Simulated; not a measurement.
Crystal: Bi2Pd (Urvantsevite).

```
Bi Pd
1.0
    -1.68100    1.68100    6.49150
     1.68100   -1.68100    6.49150
     1.68100    1.68100   -6.49150
Bi Pd
2 1
Cartesian
  0.0000 0.0000 8.2702
  0.0000 0.0000 4.7128
  0.0000 0.0000 0.0000
```

Base run:

- Program: an electronic-structure code
- Functional: PBEsol
- Potentials or basis: built-in PAW
- Cutoff: 420 eV (not typed: the program's choice for these potentials)
- k mesh: 11 × 11 × 11
- Occupations: fermi-dirac, width 0.05 eV
- Spin: no spin polarisation

Its results: band gap on the k mesh none (metal or under the smearing width); pressure -1.3 GPa; largest force 0.115 eV/Å.

**Question.** The run is repeated on the same cell with these changes: spin from no spin polarisation to spin-orbit coupling, no magnetisation; potential files from those of the base run to others of the same set. What comes out?

**Answer.** Band gap on the k mesh none (metal or under the smearing width); pressure -0.5 GPa; largest force 0.206 eV/Å.

Caveats: the PAW data sets come from PBE, with cores solved anew for the run's functional, which leaves a small shift of forces and pressure; spin-orbit coupling is left out, which moves the levels of the heavy elements (some runs).

Wall-clock times with 3 atoms in the input: PBEsol band structure, 11 s; PBEsol band structure with spin-orbit coupling, 1.8 min. They ran on 2 threads of Arm Neoverse V2. The times give a sense of scale, and aren't a controlled comparison. The hosts were shared with other jobs. The program was a development build.
